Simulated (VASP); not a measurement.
# ScS (Fm-3m) in VASP: a series of runs

One crystal, ScS, is run at these levels: PBE; tasks: single point, relaxation of cell and atoms.

Program: VASP 6.6.1. These are calculated values, not measurements. Logs are shortened: lines on timing, memory, paths and dates and some standing lists are left out, and cuts for length are marked.

### Step 1. The crystal as given

It takes space group Fm-3m (No. 225, cubic). The conventional cell has a = 5.218 Å, b = 5.218 Å, c = 5.218 Å, α = 90.00°, β = 90.00°, γ = 90.00°. Sc (site symmetry m-3m) has 6 S at 2.61 Å as nearest neighbours. Around S (site symmetry m-3m) lie 6 Sc at 2.61 Å.

The cell comes from a database or a generator and needn't be the stable form of this composition.

### Step 2. Single point, PBE

INCAR

```
SYSTEM = ScS
ALGO = Normal
EDIFF = 1E-7
ENCUT = 520
GGA = PE
ISIF = 2
ISMEAR = 0
LASPH = .TRUE.
LCHARG = .TRUE.
LELF = .TRUE.
LREAL = .FALSE.
LVHAR = .TRUE.
LWAVE = .FALSE.
NBANDS = 16
NELM = 60
PREC = Accurate
SIGMA = 0.1
```

KPOINTS

```
k-points
0
G
  18 18 18
  0 0 0
```

POSCAR

```
ScS
1.0
    0.0000000000      2.6087853900      2.6087853900
    2.6087853900      0.0000000000      2.6087853900
    2.6087853900      2.6087853900      0.0000000000
Sc S
1 1
Direct
    0.5000000000      0.5000000000      0.5000000000
    0.0000000000      0.0000000000      0.0000000000
```

Potentials or basis: VASP PAW PBE potentials, release 64 (Sc_sv, S).

Launch:

```console
$ cat potpaw_PBE.64/Sc_sv/POTCAR potpaw_PBE.64/S/POTCAR > POTCAR
$ mpirun -np 1 vasp_std > vasp.out
```

OUTCAR:

```text
SYSTEM = ScS
   EDIFF = 1E-7
   ENCUT = 520
   GGA = PE
   ISIF = 2
   ISMEAR = 0
   LASPH = .TRUE.
   LREAL = .FALSE.
   NELM = 60
   PREC = Accurate

 ion  position               nearest neighbor table
   1  0.500  0.500  0.500-   2 2.61   2 2.61   2 2.61   2 2.61   2 2.61   2 2.61
   2  0.000  0.000  0.000-   1 2.61   1 2.61   1 2.61   1 2.61   1 2.61   1 2.61

  LATTYP: Found a face centered cubic cell.
 ALAT       =     5.2175707800

  Lattice vectors:

 A1 = (   0.0000000000,   2.6087853900,   2.6087853900)
 A2 = (   2.6087853900,   0.0000000000,   2.6087853900)
 A3 = (   2.6087853900,   2.6087853900,   0.0000000000)

Analysis of symmetry for initial positions (statically):
=====================================================================
 Subroutine PRICEL returns:
 Original cell was already a primitive cell.

 Routine SETGRP: Setting up the symmetry group for a
 face centered cubic supercell.

 Subroutine GETGRP returns: Found 48 space group operations
 (whereof 48 operations were pure point group operations)
 out of a pool of 48 trial point group operations.

The static configuration has the point symmetry O_h .

Analysis of symmetry for dynamics (positions and initial velocities):
=====================================================================
 Subroutine PRICEL returns:
 Original cell was already a primitive cell.

 Routine SETGRP: Setting up the symmetry group for a
 face centered cubic supercell.

 Subroutine GETGRP returns: Found 48 space group operations
 (whereof 48 operations were pure point group operations)
 out of a pool of 48 trial point group operations.

The dynamic configuration has the point symmetry O_h .

 Subroutine INISYM returns: Found 48 space group operations
 (whereof 48 operations are pure point group operations),
 and found     1 'primitive' translations

----------------------------------------------------------------------------------------

                                     Primitive cell

  volume of cell :      35.5095

  direct lattice vectors                    reciprocal lattice vectors
     0.000000000  2.608785390  2.608785390    -0.191660074  0.191660074  0.191660074
     2.608785390  0.000000000  2.608785390     0.191660074 -0.191660074  0.191660074
     2.608785390  2.608785390  0.000000000     0.191660074  0.191660074 -0.191660074

  length of vectors
     3.689379680  3.689379680  3.689379680     0.331964985  0.331964985  0.331964985

  position of ions in fractional coordinates (direct lattice)
     0.500000000  0.500000000  0.500000000
     0.000000000  0.000000000  0.000000000

  ion indices of the primitive-cell ions
   primitive index   ion index
                 1           1
                 2           2

----------------------------------------------------------------------------------------

 KPOINTS: k-points

Automatic generation of k-mesh.
 Grid dimensions read from file:
 generate k-points for:   18   18   18

 Generating k-lattice:

  Cartesian coordinates                     Fractional coordinates (reciprocal lattice)
    -0.010647782  0.010647782  0.010647782     0.055555556  0.000000000  0.000000000
     0.010647782 -0.010647782  0.010647782     0.000000000  0.055555556  0.000000000
     0.010647782  0.010647782 -0.010647782     0.000000000  0.000000000  0.055555556

  Length of vectors
     0.018442499  0.018442499  0.018442499

  Shift w.r.t. Gamma in fractional coordinates (k-lattice)
     0.000000000  0.000000000  0.000000000

 Subroutine IBZKPT returns following result:
 ===========================================

 Found    195 irreducible k-points:

 Following reciprocal coordinates:
            Coordinates               Weight
  0.000000  0.000000  0.000000      1.000000
  0.055556  0.000000  0.000000      8.000000
  0.111111  0.000000  0.000000      8.000000
  0.166667  0.000000  0.000000      8.000000
  0.222222  0.000000  0.000000      8.000000
  0.277778  0.000000  0.000000      8.000000
[... 16 lines left out ...]
 -0.277778  0.055556  0.000000     24.000000
 -0.222222  0.055556  0.000000     24.000000
 [... further k-points ...]
   k-points           NKPTS =    195   k-points in BZ     NKDIM =    195   number of bands    NBANDS=     16
   number of dos      NEDOS =    301   number of ions     NIONS =      2
   total plane-waves  NPLWV =  21952
   dimension x,y,z NGX =    28 NGY =   28 NGZ =   28
   dimension x,y,z NGXF=    56 NGYF=   56 NGZF=   56
   ions per type =               1   1
   NGX,Y,Z   is equivalent  to a cutoff of  12.62, 12.62, 12.62 a.u.
   NGXF,Y,Z  is equivalent  to a cutoff of  25.23, 25.23, 25.23 a.u.
 SYSTEM =  ScS
   PREC   = accura    normal or accurate (medium, high low for compatibility)
   ISTART =      0    job   : 0-new  1-cont  2-samecut
   ICHARG =      2    charge: 1-file 2-atom 10-const
   ISPIN  =      1    spin polarized calculation?
   LNONCOLLINEAR =      F non collinear calculations
   LSORBIT =      F    spin-orbit coupling
   LASPH  =      T    aspherical Exc in radial PAW
   ENCUT  =  520.0 eV  38.22 Ry    6.18 a.u.   6.86  6.86  6.86*2*pi/ulx,y,z
   NELM   =     60;   NELMIN=  2; NELMDL= -5     # of ELM steps
   EDIFF  = 0.1E-06   stopping-criterion for ELM
   LREAL  =      F    real-space projection
   EDIFFG = 0.1E-05   stopping-criterion for IOM
   NSW    =      0    number of steps for IOM
   IBRION =     -1    ionic relax: 0-MD 1-quasi-New 2-CG
   NFREE  =      0    steps in history (QN), initial steepest desc. (CG)
   ISIF   =      2    stress and relaxation
   ISYM   =      2    0-nonsym 1-usesym 2-fastsym
   POTIM  = 0.5000    time-step for ionic-motion
   TEBEG  =    0.0;   TEEND  =   0.0 temperature during run
   PSTRESS=    0.0 pullay stress
   NELECT =      17.0000    total number of electrons
   NUPDOWN=      -1.0000    fix difference up-down
   EMIN   =  10.00;   EMAX   =-10.00  energy-range for DOS
   EFERMI =   0.00;   METHOD = LEGACY
   ISMEAR =     0;   SIGMA  =   0.10  broadening in eV -4-tet -1-fermi 0-gaus
   EFERMI_NEDOS =   21; number of points for ismear=-14 and -15
   IALGO  =     38    algorithm
   IMIX   =      4    mixing-type and parameters
     AMIX     =   0.40;   BMIX     =  1.00
     AMIX_MAG =   1.60;   BMIX_MAG =  1.00
  volume/ion in A,a.u.               =      17.75       119.82
  Fermi-wavevector in a.u.,A,eV,Ry     =   1.280686  2.420146 22.315698  1.640158
  Thomas-Fermi vector in A             =   2.413100
   LORBIT       =      0    0 simple, 1 ext, 2 COOP (PROOUT), +10 PAW based schemes
   GGA     = PE    functional components
   LHFCALC =     F    Hartree Fock is set to
   AEXX    =    0.0000 exact exchange contribution
   IVDW    =     0    specifies the selected vdW correction
   LEPSILON=     F    determine dielectric tensor
   LRPA    =     F    only Hartree local field effects (RPA)
 non-spin polarized calculation
 Gauss-broadening in eV      SIGMA  =   0.10
  energy-cutoff  :      520.00
  volume of cell :       35.51
 maximum number of plane-waves:       982
   NGX = 13   NGY = 13   NGZ = 13

 number of electron      17.0000004 magnetization

 Free energy of the ion-electron system (eV)
  ---------------------------------------------------
  ext. energy  EPLUGINS =         0.00000000
  ---------------------------------------------------
  free energy    TOTEN  =       -14.11630318 eV

  energy without entropy =      -14.11065414  energy(sigma->0) =      -14.11347866

 E-fermi :   7.5424     XC(G=0): -10.7561

 val. band max:        7.5289665506   @ k =  -0.1667   0.1667   0.0556
 cond. band min:       7.5538727963   @ k =   0.1111   0.0556   0.0000
 fundamental gap:      0.0249062458
 Fermi energy:         7.5424354084

 k-point     1 :       0.0000    0.0000    0.0000
  band No.  band energies     occupation
      1     -42.8649      2.00000
      2     -21.4732      2.00000
      3     -21.4732      2.00000
      4     -21.4732      2.00000
      5      -7.9752      2.00000
      6       4.5051      2.00000
[... 8 lines left out ...]
     15      16.1450      0.00000
     16      17.6945      0.00000

 k-point     2 :       0.0556    0.0000    0.0000
  band No.  band energies     occupation
      1     -42.8644      2.00000
      2     -21.4786      2.00000
      3     -21.4737      2.00000
      4     -21.4737      2.00000
      5      -7.9416      2.00000
      6       4.2765      2.00000
[... 8 lines left out ...]
     15      16.0834      0.00000
     16      17.6415      0.00000

 k-point     3 :       0.1111    0.0000    0.0000
  band No.  band energies     occupation
      1     -42.8631      2.00000
      2     -21.4940      2.00000
      3     -21.4751      2.00000
      4     -21.4751      2.00000
      5      -7.8434      2.00000
      6       3.7148      2.00000
[... 8 lines left out ...]
     15      15.8495      0.00000
     16      17.4555      0.00000

 k-point     4 :       0.1667    0.0000    0.0000
  band No.  band energies     occupation
      1     -42.8611      2.00000
      2     -21.5176      2.00000
      3     -21.4772      2.00000
      4     -21.4772      2.00000
      5      -7.6876      2.00000
      6       3.0089      2.00000
[... 8 lines left out ...]
     15      15.4738      0.00000
     16      17.0714      0.00000
[... 324 lines left out ...]
 k-point    22 :      -0.3333    0.0556    0.0000
  band No.  band energies     occupation
      1     -42.8527      2.00000
      2     -21.6115      2.00000
      3     -21.4914      2.00000
      4     -21.4845      2.00000
      5      -6.9431      2.00000
      6       0.8174      2.00000
[... 8 lines left out ...]
     15      14.7285      0.00000
     16      14.7693      0.00000

 k-point    23 :      -0.2778    0.0556    0.0000
  band No.  band energies     occupation
      1     -42.8550      2.00000
      2     -21.5857      2.00000
      3     -21.4892      2.00000
      4     -21.4816      2.00000
      5      -7.1646      2.00000
      6       1.3609      2.00000
[... 8 lines left out ...]
     15      15.2793      0.00000
     16      15.5433      0.00000

 k-point    24 :      -0.2222    0.0556    0.0000
  band No.  band energies     occupation
      1     -42.8575      2.00000
      2     -21.5566      2.00000
      3     -21.4863      2.00000
      4     -21.4787      2.00000
      5      -7.3927      2.00000
      6       1.9977      2.00000
[... 8 lines left out ...]
     15      15.1511      0.00000
     16      16.0021      0.00000

 [... further k-points ...]
[... 5 lines left out ...]
  --------------------------------------------------------------------------------------
  -------------------------------------------------------------------------------------
  Total        0.0494749      0.0494749      0.0494749      0.0000000      0.0000000      0.0000000
  in kB        2.2322886      2.2322886      2.2322886      0.0000000      0.0000000      0.0000000
  external PRESSURE =       2.2322886 kB  Pullay stress =       0.0000000 kB

 VOLUME and BASIS-vectors are now :
 -----------------------------------------------------------------------------
  energy-cutoff  :      520.00
  volume of cell :       35.51
      direct lattice vectors                 reciprocal lattice vectors
     0.000000000  2.608785390  2.608785390    -0.191660074  0.191660074  0.191660074
     2.608785390  0.000000000  2.608785390     0.191660074 -0.191660074  0.191660074
     2.608785390  2.608785390  0.000000000     0.191660074  0.191660074 -0.191660074

 POSITION                                       TOTAL-FORCE (eV/Angst)
 -----------------------------------------------------------------------------------
      2.60879      2.60879      2.60879         0.000000     -0.000000      0.000000
      0.00000      0.00000      0.00000        -0.000000      0.000000     -0.000000
 -----------------------------------------------------------------------------------
    total drift:                                0.000000      0.000000      0.000000

  FREE ENERGIE OF THE ION-ELECTRON SYSTEM (eV)
  ---------------------------------------------------
  free  energy   TOTEN  =       -14.1163031774 eV

  energy  without entropy=      -14.1106541413  energy(sigma->0) =      -14.11347866
```

Wall time 1.8 min (1 thread of Intel Xeon Platinum 8259CL at 2.50GHz (Skylake/Cascade Lake), shared host); peak memory 0.23 GiB.

What came out:

```
Free energy            : -14.1163 eV
Pressure               : 0.2 GPa
Band gap on the k mesh : none (metal or under the smearing width)
```

Levels at points of the mesh, in eV from the Fermi level:
```tsv
k point	band 6	band 7	band 8	band 9	band 10	band 11	band 12	band 13
(0.00, 0.00, 0.00)	-3.04	-3.04	-3.04	-0.32	-0.32	-0.32	0.16	0.16
(0.50, 0.00, 0.00)	-7.45	-4.98	-4.98	1.67	1.67	1.91	2.29	4.40
(0.50, 0.50, 0.00)	-6.37	-4.26	-4.26	-2.15	1.00	2.19	2.19	2.59
```

[end of part 1 of 2]
